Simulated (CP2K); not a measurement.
NbC (Niobocarbide) in CP2K: the effect of functional

Crystal: NbC (Niobocarbide).

```
CELL_PARAMETERS angstrom
3.16013 0.00000 0.00000
1.58007 2.73675 0.00000
1.58007 0.91225 2.58024
ATOMIC_POSITIONS crystal
Nb 0.00000 0.00000 0.00000
C 0.50000 0.50000 0.50000
```

Alike in all runs:

```yaml
Program: CP2K 2026.2
Task: single point
Potentials_or_basis: POTENTIAL_UZH Nb GTH-PBE-q13, C GTH-PBE-q4; TZVP-MOLOPT-PBE-GTH basis
Density_cutoff: 9184 eV
k_mesh: 10 × 10 × 10
Occupations: fermi-dirac, width 0.05 eV
Spin: no spin polarisation
```

Q: One run gave: pressure 7.7 GPa. Which functional did it use?
A. HLE16
B. PW91
C. PBEsol
D. revPBE
E. PBE

A: D.

```tsv
functional	pressure (GPa)
PBE	5.8
LDA	-3.0
PBEsol	-0.4
HLE16	-52.2
PW91	6.5
revPBE	7.7
r2SCAN	5.2
```

Caveats: the basis of atomic orbitals isn't converged, which shifts pressures, moduli and gaps; the potentials were made for another functional, which shifts forces and pressure (some runs); the potentials were made for a functional far from this one (some runs); the cell as given lies far from equilibrium (some runs).

Time and hardware: 7 timed runs behind this (inputs of 2 atoms) took 71 s to 2.7 min of wall time each (median 75 s), on one thread of Intel Xeon 6975P-C (Granite Rapids). Among them: LDA single point, 71 s; r2SCAN single point, 2.7 min. The times give a sense of scale, and aren't a controlled comparison. The hosts were shared with other jobs.
